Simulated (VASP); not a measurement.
# GaCuSe2 (P4/mmm) in VASP: notebook

One crystal, GaCuSe2, is run at these levels: PBE0; tasks: single point.

All numbers are computed with VASP 6.6.1; they aren't measurements. Logs are shortened: lines on timing, memory, paths and dates and some standing lists are left out, and cuts for length are marked.

### 1 The crystal as given

Symmetry: P4/mmm, No. 123, tetragonal system. The conventional cell has a = 3.774 Å, b = 3.774 Å, c = 5.266 Å, α = 90.00°, β = 90.00°, γ = 90.00°. Around Se (site symmetry 4/mmm) lie 2 Ga at 2.63 Å and 4 Cu at 2.67 Å. Se (site symmetry 4/mmm) is surrounded by 2 Cu at 2.63 Å and 4 Ga at 2.67 Å. Ga (site symmetry 4/mmm) has 6 Se at 2.63 to 2.67 Å as nearest neighbours. Cu (site symmetry 4/mmm) has 6 Se at 2.63 to 2.67 Å as nearest neighbours.

Measurements of this composition are mostly on another form, of space group No. 122.

### 2 Single point, PBE0

POSCAR

```
GaCuSe2
1.0
    3.7744160000      0.0000000000      0.0000000000
    0.0000000000      3.7744160000      0.0000000000
    0.0000000000      0.0000000000      5.2658910000
Se Ga Cu
2 1 1
Direct
    0.5000000000      0.5000000000      0.0000000000
    0.0000000000      0.0000000000      0.5000000000
    0.5000000000      0.5000000000      0.5000000000
    0.0000000000      0.0000000000      0.0000000000
```

INCAR.step1

```
SYSTEM = GaCuSe2
PREC = Accurate
ENCUT = 250
EDIFF = 1E-5
ISMEAR = 0
SIGMA = 0.01
LREAL = .False.
LASPH = .True.
NELM = 100
ALGO = Normal
ISIF = 2
LWAVE = .True.
LCHARG = .False.
NKRED = 1
NBANDS = 26
GGA = PE
```

INCAR.step2

```
SYSTEM = GaCuSe2
PREC = Accurate
ENCUT = 250
EDIFF = 1E-6
ISMEAR = 0
SIGMA = 0.01
LREAL = .False.
LASPH = .True.
NELM = 100
ALGO = Normal
ISIF = 2
LWAVE = .False.
LCHARG = .False.
GGA = PE
LHFCALC = .True.
AEXX = 0.25
PRECFOCK = Fast
NKRED = 1
NBANDS = 26
ISTART = 1
```

KPOINTS

```
Automatic mesh
0
Gamma
  2 2 2
  0 0 0
```

Potentials or basis: VASP PAW PBE potentials, release 64 (Se, Ga_d, Cu).

On the command line:

```console
cat potpaw_PBE.64/Se/POTCAR potpaw_PBE.64/Ga_d/POTCAR potpaw_PBE.64/Cu/POTCAR > POTCAR
cp INCAR.step1 INCAR
mpirun -np 1 vasp_std > vasp.out
cp INCAR.step2 INCAR
mpirun -np 1 vasp_std > vasp.out
```

OUTCAR:

```text
SYSTEM = GaCuSe2
   PREC = Accurate
   ENCUT = 250
   EDIFF = 1E-6
   ISMEAR = 0
   LREAL = .False.
   LASPH = .True.
   NELM = 100
   ISIF = 2
   GGA = PE
   LHFCALC = .True.
   AEXX = 0.25
   PRECFOCK = Fast
   NKRED = 1
   ISTART = 1

 Found      6 irreducible k-points:

 Following reciprocal coordinates:
            Coordinates               Weight
  0.000000  0.000000  0.000000      1.000000
  0.500000  0.000000  0.000000      2.000000
  0.500000  0.500000  0.000000      1.000000
  0.000000  0.000000  0.500000      1.000000
  0.500000  0.000000  0.500000      2.000000
  0.500000  0.500000  0.500000      1.000000
   k-points           NKPTS =      6   k-points in BZ     NKDIM =      8   number of bands    NBANDS=     26
   number of dos      NEDOS =    301   number of ions     NIONS =      4
   total plane-waves  NPLWV =  11200
   dimension x,y,z NGX =    20 NGY =   20 NGZ =   28
   dimension x,y,z NGXF=    40 NGYF=   40 NGZF=   56
   ions per type =               2   1   1
   NGX,Y,Z   is equivalent  to a cutoff of   8.81,  8.81,  8.84 a.u.
   NGXF,Y,Z  is equivalent  to a cutoff of  17.62, 17.62, 17.68 a.u.
 SYSTEM =  GaCuSe2
   PREC   = accura    normal or accurate (medium, high low for compatibility)
   ISTART =      1    job   : 0-new  1-cont  2-samecut
   ICHARG =      0    charge: 1-file 2-atom 10-const
   ISPIN  =      1    spin polarized calculation?
   LNONCOLLINEAR =      F non collinear calculations
   LSORBIT =      F    spin-orbit coupling
   LASPH  =      T    aspherical Exc in radial PAW
   ENCUT  =  250.0 eV  18.37 Ry    4.29 a.u.   4.87  4.87  6.79*2*pi/ulx,y,z
   NELM   =    100;   NELMIN=  2; NELMDL=  0     # of ELM steps
   EDIFF  = 0.1E-05   stopping-criterion for ELM
   LREAL  =      F    real-space projection
   EDIFFG = 0.1E-04   stopping-criterion for IOM
   NSW    =      0    number of steps for IOM
   IBRION =     -1    ionic relax: 0-MD 1-quasi-New 2-CG
   NFREE  =      0    steps in history (QN), initial steepest desc. (CG)
   ISIF   =      2    stress and relaxation
   ISYM   =      3    0-nonsym 1-usesym 2-fastsym
   POTIM  = 0.5000    time-step for ionic-motion
   TEBEG  =    0.0;   TEEND  =   0.0 temperature during run
   PSTRESS=    0.0 pullay stress
   NELECT =      36.0000    total number of electrons
   NUPDOWN=      -1.0000    fix difference up-down
   EMIN   =  10.00;   EMAX   =-10.00  energy-range for DOS
   EFERMI =   0.00;   METHOD = LEGACY
   ISMEAR =     0;   SIGMA  =   0.01  broadening in eV -4-tet -1-fermi 0-gaus
   EFERMI_NEDOS =   21; number of points for ismear=-14 and -15
   IALGO  =     38    algorithm
   IMIX   =      1    mixing-type and parameters
     AMIX     =   0.40;   BMIX     =  1.00
     AMIX_MAG =   1.60;   BMIX_MAG =  1.00
  volume/ion in A,a.u.               =      18.75       126.56
  Fermi-wavevector in a.u.,A,eV,Ry     =   1.281697  2.422055 22.350915  1.642746
  Thomas-Fermi vector in A             =   2.414051
   LORBIT       =      0    0 simple, 1 ext, 2 COOP (PROOUT), +10 PAW based schemes
   GGA     = PE    functional components
   LHFCALC =     T    Hartree Fock is set to
   PRECFOCK=fast      Normal, Fast or Accurate (Low or Medium for compatibility)
   ENCUT4O =  -1.0   cutoff for four orbital integrals eV
   NKREDX  =     1    reduce k-point grid by
   NKREDY  =     1    reduce k-point grid by
   NKREDZ  =     1    reduce k-point grid by
   AEXX    =    0.2500 exact exchange contribution
   HFSCREEN=    0.0000 screening length (either q_TF or 0.3 A-1)
   HFSCREENC=   0.0000 screening length for correlation (either q_TF or 0.3 A-1)
   ENCUTFOCK=  -1.0 apply spherical cutoff to Coloumb kernel
   IVDW    =     0    specifies the selected vdW correction
   LEPSILON=     F    determine dielectric tensor
   LRPA    =     F    only Hartree local field effects (RPA)
 non-spin polarized calculation
 Gauss-broadening in eV      SIGMA  =   0.01
  energy-cutoff  :      250.00
  volume of cell :       75.02
 maximum number of plane-waves:       684
 NGX is ok and might be reduce to    20
  NGX = 12; NGY = 12; NGZ = 16

 number of electron      36.0000014 magnetization

 Free energy of the ion-electron system (eV)
  ---------------------------------------------------
  ext. energy  EPLUGINS =         0.00000000
  ---------------------------------------------------
  free energy    TOTEN  =       -18.17876279 eV

  energy without entropy =      -18.17876279  energy(sigma->0) =      -18.17876279

 E-fermi :   5.0882     XC(G=0):  -8.3566

 val. band max:        4.9611671147   @ k =   0.5000   0.0000   0.5000
 cond. band min:       6.2752513016   @ k =   0.5000   0.0000   0.5000
 fundamental gap:      1.3140841869
 Fermi energy:         5.0881738293

 k-point     1 :       0.0000    0.0000    0.0000
  band No.  band energies     occupation
      1     -13.8631      2.00000
      2     -13.7798      2.00000
      3     -13.7572      2.00000
      4     -13.7076      2.00000
      5     -13.7076      2.00000
      6     -11.6246      2.00000
[... 18 lines left out ...]
     25      14.2890      0.00000
     26      14.8813      0.00000

 k-point     2 :       0.5000    0.0000    0.0000
  band No.  band energies     occupation
      1     -13.8149      2.00000
      2     -13.8142      2.00000
      3     -13.7333      2.00000
      4     -13.7186      2.00000
      5     -13.7037      2.00000
      6     -10.3030      2.00000
[... 18 lines left out ...]
     25      13.4544      0.00000
     26      13.6454      0.00000

 k-point     3 :       0.5000    0.5000    0.0000
  band No.  band energies     occupation
      1     -13.9440      2.00000
      2     -13.7952      2.00000
      3     -13.7165      2.00000
      4     -13.7165      2.00000
      5     -13.7092      2.00000
      6      -9.4453      2.00000
[... 50 lines left out ...]
 k-point     5 :       0.5000    0.0000    0.5000
  band No.  band energies     occupation
      1     -13.8142      2.00000
      2     -13.7866      2.00000
      3     -13.7291      2.00000
      4     -13.7236      2.00000
      5     -13.7063      2.00000
      6     -10.2034      2.00000
[... 18 lines left out ...]
     25      12.0750      0.00000
     26      14.5631      0.00000

 k-point     6 :       0.5000    0.5000    0.5000
  band No.  band energies     occupation
      1     -13.9406      2.00000
      2     -13.7591      2.00000
      3     -13.7144      2.00000
      4     -13.7144      2.00000
      5     -13.7068      2.00000
      6      -9.3610      2.00000
[... 18 lines left out ...]
     25      13.9825      0.00000
     26      13.9825      0.00000

------------------------ aborting loop because EDIFF is reached ----------------------------------------

  FORCE on cell =-STRESS in cart. coord.  units (eV):
  Direction    XX          YY          ZZ          XY          YZ          ZX
  --------------------------------------------------------------------------------------
  -------------------------------------------------------------------------------------
  Total        1.0081744      1.0081744    -10.1639254      0.0000000     -0.0000000      0.0000000
  in kB       21.5315288     21.5315288   -217.0704261      0.0000000     -0.0000000      0.0000000
  external PRESSURE =     -58.0024562 kB  Pullay stress =       0.0000000 kB

 VOLUME and BASIS-vectors are now :
 -----------------------------------------------------------------------------
  energy-cutoff  :      250.00
  volume of cell :       75.02
      direct lattice vectors                 reciprocal lattice vectors
     3.774416000  0.000000000  0.000000000     0.264941649  0.000000000  0.000000000
     0.000000000  3.774416000  0.000000000     0.000000000  0.264941649  0.000000000
     0.000000000  0.000000000  5.265891000     0.000000000  0.000000000  0.189901386

 POSITION                                       TOTAL-FORCE (eV/Angst)
 -----------------------------------------------------------------------------------
      1.88721      1.88721      0.00000         0.000000      0.000000      0.000000
      0.00000      0.00000      2.63295         0.000000      0.000000      0.000000
      1.88721      1.88721      2.63295         0.000000      0.000000      0.000000
      0.00000      0.00000      0.00000         0.000000      0.000000      0.000000
 -----------------------------------------------------------------------------------
    total drift:                                0.000005     -0.000006     -0.000010

  FREE ENERGIE OF THE ION-ELECTRON SYSTEM (eV)
  ---------------------------------------------------
  free  energy   TOTEN  =       -18.1787627934 eV

  energy  without entropy=      -18.1787627934  energy(sigma->0) =      -18.17876279
```

Wall time 2 min (1 thread of Intel Xeon Platinum 8375C at 2.90GHz (Ice Lake), shared host); peak memory 0.13 GiB.

The run converged, but a check on its numbers failed (symmetry, net force, bounds or a known fault of this set-up), so they aren't taken as properties of the crystal.

Caveat: the k mesh is coarse (spacing up to 0.83 Å⁻¹), so the values aren't converged, least of all with exact exchange; the cutoff lies under the usual one of these potentials, so the numbers hold a large basis-set error; the PAW data sets were made with another functional, which shifts forces and pressure a little; the run has no spin polarisation.

### 3 Single point, PBE0

POSCAR is that of step 2.

Changes to INCAR.step1 since step 2:

```diff
@@ -2,3 +2,3 @@
 PREC = Accurate
-ENCUT = 250
+ENCUT = 400
 EDIFF = 1E-5
```

Changes to INCAR.step2 since step 2:

```diff
@@ -2,3 +2,3 @@
 PREC = Accurate
-ENCUT = 250
+ENCUT = 400
 EDIFF = 1E-6
```

KPOINTS is that of step 2.

Potentials or basis: VASP PAW PBE potentials, release 64 (Se, Ga_d, Cu).

On the command line:

```console
cat potpaw_PBE.64/Se/POTCAR potpaw_PBE.64/Ga_d/POTCAR potpaw_PBE.64/Cu/POTCAR > POTCAR
cp INCAR.step1 INCAR
mpirun -np 1 vasp_std > vasp.out
cp INCAR.step2 INCAR
mpirun -np 1 vasp_std > vasp.out
```

Run time: 2.9 min. Hardware: 1 thread of Intel Xeon Platinum 8375C at 2.90GHz (Ice Lake), shared host; peak memory 0.17 GiB.

These settings aren't checked as converged: the numbers below hold their error.

Results:

```
Free energy            : -18.2176 eV
Pressure               : 0.9 GPa
Band gap on the k mesh : none (metal or under the smearing width)
```

Caveat: the k mesh is coarse (spacing up to 0.83 Å⁻¹), so the values aren't converged, least of all with exact exchange; the PAW data sets were made with another functional, which shifts forces and pressure a little; the run has no spin polarisation.

### 4 Single point, PBE0

POSCAR is that of step 3.

Changes to INCAR.step1 since step 3:

```diff
@@ -2,3 +2,3 @@
 PREC = Accurate
-ENCUT = 400
+ENCUT = 350
 EDIFF = 1E-5
```

Changes to INCAR.step2 since step 3:

```diff
@@ -2,3 +2,3 @@
 PREC = Accurate
-ENCUT = 400
+ENCUT = 350
 EDIFF = 1E-6
@@ -16,3 +16,3 @@
 AEXX = 0.25
-PRECFOCK = Fast
+PRECFOCK = Normal
 NKRED = 1
```

KPOINTS

```
Automatic mesh
0
Gamma
  3 3 2
  0 0 0
```

On the command line:

```console
cat potpaw_PBE.64/Se/POTCAR potpaw_PBE.64/Ga_d/POTCAR potpaw_PBE.64/Cu/POTCAR > POTCAR
cp INCAR.step1 INCAR
mpirun -np 1 vasp_std > vasp.out
cp INCAR.step2 INCAR
mpirun -np 1 vasp_std > vasp.out
```

It took 8.2 min on 1 thread of Intel Xeon Platinum 8375C at 2.90GHz (Ice Lake), shared host; peak memory 0.15 GiB.

These settings aren't checked as converged: the numbers below hold their error.

What came out:

```yaml
Free_energy: -18.5927 eV
Pressure: -1.8 GPa
Band_gap_on_the_k_mesh: none (metal or under the smearing width)
```

Caveat: the k mesh is coarse (spacing up to 0.60 Å⁻¹), so the values aren't converged, least of all with exact exchange; the cutoff is under 1.25 times the usual one of these potentials, so pressure, stress and relaxed cells hold a basis-set (Pulay) error; the PAW data sets were made with another functional, which shifts forces and pressure a little; the run has no spin polarisation.

### 5 Single point, PBE0

POSCAR is that of step 4.

Changes to INCAR.step1 since step 4:

```diff
@@ -2,3 +2,3 @@
 PREC = Accurate
-ENCUT = 350
+ENCUT = 400
 EDIFF = 1E-5
```

Changes to INCAR.step2 since step 4:

```diff
@@ -2,3 +2,3 @@
 PREC = Accurate
-ENCUT = 350
+ENCUT = 400
 EDIFF = 1E-6
@@ -16,3 +16,3 @@
 AEXX = 0.25
-PRECFOCK = Normal
+PRECFOCK = Fast
 NKRED = 1
```

KPOINTS

```
Automatic mesh
0
Gamma
  4 4 3
  0 0 0
```

On the command line:

```console
cat potpaw_PBE.64/Se/POTCAR potpaw_PBE.64/Ga_d/POTCAR potpaw_PBE.64/Cu/POTCAR > POTCAR
cp INCAR.step1 INCAR
mpirun -np 1 vasp_std > vasp.out
cp INCAR.step2 INCAR
mpirun -np 1 vasp_std > vasp.out
```

It took 23 min on 1 thread of Intel Xeon Platinum 8375C at 2.90GHz (Ice Lake), shared host; peak memory 0.19 GiB.

The run converged, but some of its settings lie outside the range that counts as converged, so its numbers aren't taken as properties of the crystal.

Results:

```yaml
Free_energy: -18.3176 eV
Pressure: -2.3 GPa
Band_gap_on_the_k_mesh: none (metal or under the smearing width)
```

Caveat: the k mesh is coarse (spacing up to 0.42 Å⁻¹), so the values aren't converged, least of all with exact exchange; the PAW data sets were made with another functional, which shifts forces and pressure a little; the run has no spin polarisation.
